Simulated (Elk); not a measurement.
**AlP under changes of volume**

One of the cells (20.651 Å³/atom); the others are scaled copies at fixed shape and fractional positions:

```
CELL_PARAMETERS angstrom
0.00000 2.74355 2.74355
2.74355 0.00000 2.74355
2.74355 2.74355 0.00000
ATOMIC_POSITIONS crystal
P 0.75000 0.75000 0.75000
Al 0.00000 0.00000 0.00000
```

| Property | Result |
| --- | --- |
| Program | Elk 11.2.3 (patched build) |
| Functional | PBE |
| Potentials or basis | APW+lo converged |
| rgkmax | 10 |
| k mesh | 8 × 8 × 8 |
| Occupations | fermi-dirac, width 0.05 eV |
| Spin | no spin polarisation |

```tsv
volume (Å³/atom)	energy over the lowest point (meV/atom)	gap on the mesh (eV)
19.031	?	?
19.436	28.59	1.49
19.841	14.09	1.53
20.651	0.27	1.61
21.056	0.00	1.65
21.461	3.60	1.68
```

Question: What does the run at 19.031 Å³/atom give?

Answer: Energy over the lowest point 48.86 meV/atom; gap on the mesh 1.44 eV.

Worked out: A Birch-Murnaghan fit of order 3 (a polynomial in V^(-2/3)) to the other rows has its minimum at 20.88 Å³/atom with B0 = V·E''(V) = 82 GPa and B' = 4.1. It gives 48.87 meV/atom at 19.031 Å³/atom, against the run's 48.86. A straight line through the other rows of the gap, of slope 1.95 eV per unit of ln V, extrapolates to 1.45 eV, against the run's 1.44.

Energies are extrapolated to zero smearing.

Caveats: some core charge leaks from the spheres.

A mesh can miss the band edges.

Run times: 6 timed runs behind this (PBE equation of state; inputs of 2 atoms) took 76 to 92 s of wall time each (median 84 s), on 4 threads of Arm Neoverse V2. Launch command: `OMP_NUM_THREADS=4 elk`. The hosts were shared, so the times are rough.
